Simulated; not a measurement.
InP: pressure against volume per atom

All results are calculated. Periodic Kohn-Sham DFT of a crystal at fixed atoms; pressure and stress are positive in compression; the energy is the free energy less that of spherical unpolarised free atoms; site moments are those in the method's own spheres, positive along +z.

Cell of the first row (space group Fm-3m, No. 225):
```
cell vectors (Å)
   0.0000     2.7967     2.7967
   2.7967     0.0000     2.7967
   2.7967     2.7967     0.0000
atoms (fractions of the cell vectors)
In  0.00000  0.00000  0.00000
P   0.50000  0.50000  0.50000
```

Settings of every row: method frozen-core PAW; functional PBE; relativity scalar; k mesh 11x11x11; filling fermi-dirac; smearing width 0.03 eV; wave cutoff 420 eV; paw set soft_2.

Atom start moment: 0 on all atoms.

| row | volume per atom (Å³) | pressure (GPa) |
| --- | --- | --- |
| 1 | 21.875 | -2.045 |
| 2 | 22.34 | -3.318 |
| 3 | 22.806 | -4.412 |
| 4 | 23.038 | -4.902 |
| 5 | 23.271 | -5.371 |
| 6 | 23.504 | -5.811 |
| 7 | 23.737 | ? |
| 8 | 24.202 | -6.963 |
| 9 | 24.667 | -7.607 |

Question: what pressure should row 7 give?

Worked fit of pressure. Take u = (V_r/V)^(2/3) − 1 with V_r = 23.154 Å³ an atom, which is twice the finite (Eulerian) strain; such expansions in the strain, on which the Birch-Murnaghan equation of state is built, carry the rest volume and the bulk modulus. The shown rows have u = 0.03861, 0.02415, 0.01015, 0.00335, -0.00335, -0.00995, -0.02908, -0.04132. Least squares give pressure = −5.144 + 70.096 × u + 256.47 × u² GPa; a straight line predicts inner rows, each left out in turn, worse (root mean square 0.13 against 0.011 GPa). The rows lie off it by 0.010, -0.016, -0.006, 0.004, 0.005, 0.005, 0.003, -0.005 (root mean square 0.0078 GPa). The withheld row has u = -0.01644, so the fit gives −5.144 + 70.096 × (-0.01644) + 256.47 × (-0.01644)² = -6.227 GPa.

The calculation gave -6.222 GPa. The fit lies 0.005 GPa (0.09 % of the column's range) below it; its largest miss of a shown row is 0.016 GPa.

Run times: 9 timed runs behind this (inputs of 2 atoms) took 4.2 to 21 s of wall time each (median 5.4 s), on one thread of AMD EPYC 7R43 (Zen 3). Launch command: `dft run input.yaml --threads 1 --pin off --max-ram 3072MiB --backend cpu --events-out ev --progress --plain --runs-dir out`. The hosts were shared with other jobs. The program was a development build.
